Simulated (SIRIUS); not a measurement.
# BP (P1) in SIRIUS: reference runs

How does BP come out in PBE? The cell is run as given.

All numbers are computed with SIRIUS 7.10.0; they aren't measurements. Logs are shortened: lines on timing, memory, paths and dates and some standing lists are left out, and cuts for length are marked. The log counts tension as positive stress, the text compression.

## (1) The cell of the first run

The typed cell holds 2 atoms: a = 2.773 Å, b = 3.741 Å, c = 3.009 Å, α = 60.94°, β = 56.66°, γ = 65.97°.

## (2) Single point, PBE (cell sheared at random, sigma 0.1, atoms nudged by 0.01 Å)

Contents of sirius.json:

```json
{
  "control": {
    "processing_unit": "cpu",
    "verbosity": 2,
    "num_bands_to_print": 10,
    "print_forces": true,
    "print_stress": true
  },
  "parameters": {
    "electronic_structure_method": "pseudopotential",
    "xc_functionals": ["XC_GGA_X_PBE", "XC_GGA_C_PBE"],
    "gk_cutoff": 8.8,
    "pw_cutoff": 17.6,
    "ngridk": [12, 8, 11],
    "shiftk": [0, 0, 0],
    "smearing": "fermi_dirac",
    "smearing_width": 0.0018374661,
    "num_bands": 10,
    "num_mag_dims": 0,
    "num_dft_iter": 100,
    "energy_tol": 1e-08,
    "density_tol": 1e-06
  },
  "iterative_solver": {
    "type": "davidson",
    "min_tolerance": 1e-09,
    "tolerance_scale": [0.1, 0.25]
  },
  "mixer": {
    "type": "anderson",
    "beta": 0.7,
    "max_history": 8
  },
  "settings": {
    "tol_ne": 1e-10,
    "pseudo_grid_cutoff": 6.5
  },
  "unit_cell": {
    "lattice_vectors": [
      [0.048349328831, 0.723893972336, 0.688214980378],
      [0.995432771858, -0.15968991036, 0.896254219569],
      [0.797743901928, 0.734244341598, 0.037998959569]
    ],
    "lattice_vectors_scale": 5.2405932293,
    "atom_coordinate_units": "lattice",
    "atom_types": ["B", "P"],
    "atom_files": {
      "B": "B.json",
      "P": "P.json"
    },
    "atoms": {
      "B": [
        [0.99565958, 0.00215787, 0.99779458]
      ],
      "P": [
        [0.75434042, 0.74784213, 0.75220542]
      ]
    }
  }
}
```

Potentials or basis: PseudoDojo 0.4.1 PBE standard (scalar relativistic).

The run is started by

```console
upf_to_json B.upf
upf_to_json P.upf
OMP_NUM_THREADS=1 sirius.scf --input=sirius.json --output=out.json --task=0
```

Standard output:

```text
[info] SIRIUS version : 7.10.0
[info] number of MPI ranks           : 1
[info] MPI grid                      : 1 1
[info] maximum number of OMP threads : 1
[fft] FFT context for density and potential
[fft] =====================================
[fft]   comm size                             : 1
[fft]   plane wave cutoff                     : 17.6
[fft]   grid size                             : 32 45 36   total : 51840
[fft]   grid limits                           : -15 16   -22 22   -17 18
[fft]   number of G-vectors within the cutoff : 6942
[fft]   local number of G-vectors             : 6942
[fft]   number of G-shells                    : 6942
[fft] FFT context for coarse grid
[fft] =====================================
[fft]   comm size                             : 1
[fft]   plane wave cutoff                     : 17.6
[fft]   grid size                             : 32 45 36   total : 51840
[fft]   grid limits                           : -15 16   -22 22   -17 18
[fft]   number of G-vectors within the cutoff : 6942
[fft]   local number of G-vectors             : 6942
[fft]   number of G-shells                    : 6942
[unit cell] lattice vectors
[unit cell]   a1 :       0.2533791653      3.7936338502      3.6066547665
[unit cell]   a2 :       5.2166582444     -0.8368698630      4.6969037948
[unit cell]   a3 :       4.1806512912      3.8478759252      0.1991370902
[unit cell] reciprocal lattice vectors
[unit cell]   b1 :      -0.7592430483      0.7741255737      0.9811897522
[unit cell]   b2 :       0.5462338814     -0.6255392937      0.6195943052
[unit cell]   b3 :       0.8673400252      0.7336362706     -0.8326034722
[unit cell] unit cell volume :       150.94476008 [a.u.^3]
[unit cell] 1/sqrt(omega)    :         0.08139374
[unit cell] MT volume        :         0.00000000 ( 0.00%)
[unit cell] IT volume        :       150.94476008 (100.00%)
[unit cell] number of atom types : 2
[unit cell] type id : 0 symbol :  B mt_radius :  15.330000 num_atoms : 1
[unit cell] type id : 1 symbol :  P mt_radius :  12.970000 num_atoms : 1
[unit cell] total number of atoms : 2
[unit cell] number of symmetry classes : 2
[unit cell] number of PAW atoms : 0
[unit cell] atom id  type id  class id             position                      vector_field
[unit cell] ------------------------------------------------------------------------------------------
[unit cell]      0        0        0      0.99566   0.00216   0.99779      0.00000   0.00000   0.00000
[unit cell]      1        1        1      0.75434   0.74784   0.75221      0.00000   0.00000   0.00000
[unit cell] atom id         position (Cartesian, a.u.)
[unit cell] ---------------------------------------------
[unit cell]      0       4.434967    7.614752    3.799834
[unit cell]      1       7.237080    5.130238    6.382980
[unit cell] class id : 0 atom id : 0
[unit cell] class id : 1 atom id : 1
[unit cell] minimum bond length:     3.391852
[unit cell] total number of pseudo wave-functions: 8
[... 327 lines left out ...]
[find] SCF correction                 :       0.00000014
[find] Total energy                   :      -9.82124242 (Ha),     -19.64248484 (Ry)
[find] Free energy (E-TS)             :      -9.82137750 (Ha),     -19.64275501 (Ry)
[find] band gap (eV)                  :       0.00000000
[find] Efermi                         :       0.36597236
[find] iteration : 11, RMS : 4.734615665060e-08, energy difference : -1.429594220781e-10
[find] Hartree energy of density residual : 4.122100509862e-14
[find] bands are converged : true
[find] iterative solver converged : true
[find] converged after 12 SCF iterations!
[find] Charges and magnetic moments
[find] --------------------------------------------------------------------------------
[find] total charge          : 8.000000
[find] Energy
[find] --------------------------------------------------------------------------------
[find] valence_eval_sum               :       0.93417628
[find] <rho|V^{XC}>                   :      -3.79172617
[find] <rho|E^{XC}>                   :      -3.36238331
[find] <mag|B^{XC}>                   :       0.00000000
[find] <rho|V^{H}>                    :       1.60600707
[find] one-electron contribution      :       3.11989538 (Ha),       6.23979076 (Ry)
[find] hartree contribution           :       0.80300354
[find] xc contribution                :      -3.36238331
[find] ewald contribution             :     -10.38175816
[find] PAW contribution               :       0.00000000
[find] smearing (-TS)                 :      -0.00013509
[find] SCF correction                 :       0.00000014
[find] Total energy                   :      -9.82124242 (Ha),     -19.64248484 (Ry)
[find] Free energy (E-TS)             :      -9.82137750 (Ha),     -19.64275501 (Ry)
[find] band gap (eV)                  :       0.00000000
[find] Efermi                         :       0.36597236
[ground_state] === stress tensor components [kbar] ===
[ground_state] === stress_kin ===
[ground_state] -6160.804140 -144.491753  349.489286
[ground_state]  -144.491753-6215.514621 -221.203788
[ground_state]   349.489286 -221.203788-6421.117622
[ground_state] === stress_har ===
[ground_state]  -676.132412 -524.697054  623.132326
[ground_state]  -524.697054 -448.722951 -630.612298
[ground_state]   623.132326 -630.612298 -440.298444
[ground_state] === stress_ewald ===
[ground_state]  6125.145752-1394.793103 2022.554507
[ground_state] -1394.793103 6826.333152-1689.680478
[ground_state]  2022.554507-1689.680478 7283.859521
[ground_state] === stress_vloc ===
[ground_state]  1506.891479 1934.772389-2551.844148
[ground_state]  1934.772389  574.903935 2249.737821
[ground_state] -2551.844148 2249.737821  120.913033
[ground_state] === stress_xc ===
[ground_state]   862.794694   -2.655964    3.970811
[ground_state]    -2.655964  866.368914   -3.759175
[ground_state]     3.970811   -3.759175  868.426022
[ground_state] === stress_core ===
[ground_state]  1035.760281    4.284681   -7.710969
[ground_state]     4.284681 1034.834332    2.910000
[ground_state]    -7.710969    2.910000 1031.036154
[ground_state] === stress_nonloc ===
[ground_state] -2889.522916   -9.352720   21.711911
[ground_state]    -9.352720-2890.903230   18.233177
[ground_state]    21.711911   18.233177-2828.278759
[ground_state] === stress_us_nl ===
[ground_state] -2889.522916   -9.352720   21.711911
[ground_state]    -9.352720-2890.903230   18.233177
[ground_state]    21.711911   18.233177-2828.278759
[ground_state] === stress_total ===
[ground_state]  -195.867262 -136.933523  461.303723
[ground_state]  -136.933523 -252.700470 -274.374739
[ground_state]   461.303723 -274.374739 -385.460094
[ground_state] ==== total Forces in Ha/bohr =====
[ground_state] atom:    0, force:       0.0037107     -0.0272595     -0.0050996
[ground_state] atom:    1, force:      -0.0037114      0.0272606      0.0050991
[ground_state] ==== ultrasoft contribution from Qij =====
[ground_state] atom:    0, force:       0.0000000      0.0000000      0.0000000
[ground_state] atom:    1, force:       0.0000000      0.0000000      0.0000000
[ground_state] ==== non-local contribution from Beta-projector =====
[ground_state] atom:    0, force:       0.0310201     -0.0699944      0.0410402
[ground_state] atom:    1, force:      -0.0502454      0.1031378     -0.0468723
[ground_state] ==== contribution from local potential =====
[ground_state] atom:    0, force:      -0.4243302      0.6310511     -0.4150145
[ground_state] atom:    1, force:       0.4441242     -0.6648076      0.4217505
[ground_state] ==== contribution from core density =====
[ground_state] atom:    0, force:      -0.0032098      0.0056684     -0.0033118
[ground_state] atom:    1, force:       0.0026403     -0.0050543      0.0024077
[ground_state] ==== Ewald forces from ions =====
[ground_state] atom:    0, force:       0.4002305     -0.5939846      0.3721867
[ground_state] atom:    1, force:      -0.4002305      0.5939846     -0.3721867
[~DFT_ground_state] local op. applied: 163736
[~DFT_ground_state] evp. work count: 71073.3
[~DFT_ground_state] number of iterative solver steps: 20604
```

Run time: 3.2 min. Hardware: 1 thread of Arm Neoverse V1, shared host; peak memory 1.4 GiB.

What came out:

| Quantity | Value |
| --- | --- |
| Free energy | -267.2533 eV |
| Pressure | 27.8 GPa |
| Largest force | 1.439 eV/Å |
| Band gap on the k mesh | none (metal or under the smearing width) |

Forces on the atoms (eV/Å):
```
B    0.191 -1.402 -0.262
P   -0.191  1.402  0.262
```

Caveat: so large a pressure means that the cell lies far from this level's equilibrium, or that cutoff or potentials fall short; forces of over 1 eV/Å show positions far from the minimum, so gaps and moduli don't describe the material at rest.
